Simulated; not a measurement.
## AlGaAs2 (R3m), symmetry broken, then relaxed

These are results of DFT PBE, scalar-relativistic, plane waves, PAW, not measurements. Cutoff 420 eV, Γ-centred 6×6×6 k-points, Gaussian smearing of 0.05 eV. No spin polarisation. Energies are free energies at this smearing, counted from the undisturbed cell; pressure is positive in compression.

The undisturbed cell (relaxed at this level; it needn't be the usual structure):

```
Al Ga As
1.0
     2.02859    1.17121    6.62391
    -2.02859    1.17121    6.62391
     0.00000   -2.34241    6.62391
Al Ga As
1 1 2
Direct
  0.99973 0.99973 0.99973
  0.50017 0.50017 0.50017
  0.12464 0.12464 0.12464
  0.62546 0.62546 0.62546
```

The atoms are displaced (Å, in the unstrained cell):

```tsv
atom	ux	uy	uz
Al1	0.004	0.015	-0.003
Ga2	-0.006	-0.019	0.000
As3	-0.004	-0.004	-0.003
As4	0.007	0.008	0.006
```

Cell and atoms are then relaxed.

Question: Does the relaxation return to the undisturbed structure?

Answer: Yes (up to a choice of domain or origin): same space group and volume, and an energy 0.0 meV/atom from it. The disturbance itself cost 0.4 meV/atom. The final space group reads R3m (tolerance 0.05 Å) and the volume changes by 0.00 %.

Final structure:

```xyz
4
Lattice="2.0295 1.1723 6.6181 -2.0291 1.1726 6.6179 0.0004 -2.3431 6.6177" Properties=species:S:1:pos:R:3 pbc="T T T"
Al    0.0006    0.0021   19.8475
Ga    0.0004    0.0002    9.9295
As    0.0004   -0.0004    2.4750
As    0.0005    0.0023   12.4187
```

The relaxation, step by step (energy from the first step; small jumps at an unchanged geometry come where the plane waves are selected anew for the new cell):

```csv
step,ΔE (meV/atom),largest force component (eV/Å),pressure (GPa)
1,0.0,0.121,0.00
2,-0.4,0.023,0.00
3,-0.4,0.007,0.00
4,-0.4,0.007,0.00
```

Frames along the relaxation (Å, eV/Å):

```xyz
4
Lattice="2.029 1.171 6.624 -2.029 1.171 6.624 0.000 -2.342 6.624" Properties=species:S:1:pos:R:3:forces:R:3 pbc="T T T" step=1
Al    0.004    0.015   19.864    0.028   -0.062    0.030
Ga   -0.006   -0.019    9.939    0.021    0.121    0.006
As   -0.004   -0.004    2.474   -0.011   -0.104    0.029
As    0.007    0.008   12.435   -0.038    0.045   -0.065
4
Lattice="2.029 1.170 6.616 -2.032 1.169 6.617 -0.002 -2.344 6.617" Properties=species:S:1:pos:R:3:forces:R:3 pbc="T T T" step=2
Al   -0.003    0.000   19.844    0.001   -0.017   -0.001
Ga   -0.004   -0.009    9.925    0.003    0.023    0.020
As   -0.002   -0.004    2.476   -0.001   -0.015   -0.023
As   -0.002    0.000   12.415   -0.004    0.009    0.003
4
Lattice="2.029 1.172 6.618 -2.029 1.173 6.618 0.000 -2.343 6.618" Properties=species:S:1:pos:R:3:forces:R:3 pbc="T T T" step=3
Al    0.001    0.002   19.848    0.000    0.005    0.002
Ga    0.000    0.000    9.930    0.001    0.000   -0.004
As    0.000    0.000    2.475   -0.002    0.002    0.001
As    0.000    0.002   12.419    0.000   -0.007    0.001
4
Lattice="2.029 1.172 6.618 -2.029 1.173 6.618 0.000 -2.343 6.618" Properties=species:S:1:pos:R:3:forces:R:3 pbc="T T T" step=4
Al    0.001    0.002   19.848    0.000    0.005    0.002
Ga    0.000    0.000    9.930    0.001    0.000   -0.004
As    0.000    0.000    2.475   -0.002    0.002    0.001
As    0.000    0.002   12.419    0.000   -0.007    0.001
```

Cost: 3 runs of about 1.1 core-minutes in all, on Intel Xeon 6975P-C (Granite Rapids) (shared hosts).